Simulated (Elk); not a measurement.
The geometry is COD entry 9008737, unchecked; take it as a test cell. The listed cell was then made from it by scaling, straining or moving an atom.

A run on TbS: DFT, PBE, all-electron APW+lo, Dirac cores, scalar-relativistic bands (Elk 11.2.3 with local patches). The input:

```
tasks
  0
  110
  115
  15

xctype
  20

rgkmax
  8.0

gmaxvr
  16.0

lmaxapw
  10

lmaxo
  7

lmaxi
  3

nrmtscf
  2.0

nempty
  8

epspot
  1e-06

epsengy
  1e-05

maxscl
  120

hmaxvr
  6.0

lradstp
  4

swidth
  0.001

reducebf
  0.5

spinpol
  .true.

tforce
  .true.

sppath
  './'

avec
  -0.07817796978 5.17277566683 5.17277566683
  5.17277566683 -0.07817796978 5.17277566683
  5.17277566683 5.17277566683 -0.07817796978

atoms
  2
  'Tb.in'
  1
  0.000000000000 0.000000000000 0.000000000000   0.000 0.000 -0.500
  'S.in'
  1
  0.500000000000 0.500000000000 0.500000000000   0.000 0.000 0.000

ngridk
  10 10 10
```

Sphere radii set in the species files: Tb 2.69, S 2.11 bohr.

Total energy and RMS change of the potential by loop (first and last loops):

```tsv
loop	E (Ha)	RMS ΔV (Ha)
1	-12117.260658	–
2	-12119.364916	2.54e+00
3	-12116.148128	2.53e+00
4	-12114.543581	1.65e+00
5	-12127.541249	6.10e-01
113	-12118.453453	4.43e-04
114	-12118.457812	7.73e-05
115	-12118.456736	1.21e-04
116	-12118.455646	7.50e-05
117	-12118.457350	4.16e-05
118	-12118.458036	6.44e-05
119	-12118.456088	5.24e-05
120	-12118.461202	–
```

Task: Did this run give a result to trust?

Result: No. The loop stopped after 120 iterations without meeting its targets.

Cost: the Elk run behind this (2 atoms in its input) lasted 29 min of wall time on one thread of Arm Neoverse N1. Command: `OMP_NUM_THREADS=1 elk`. The host was shared, so the time is rough.
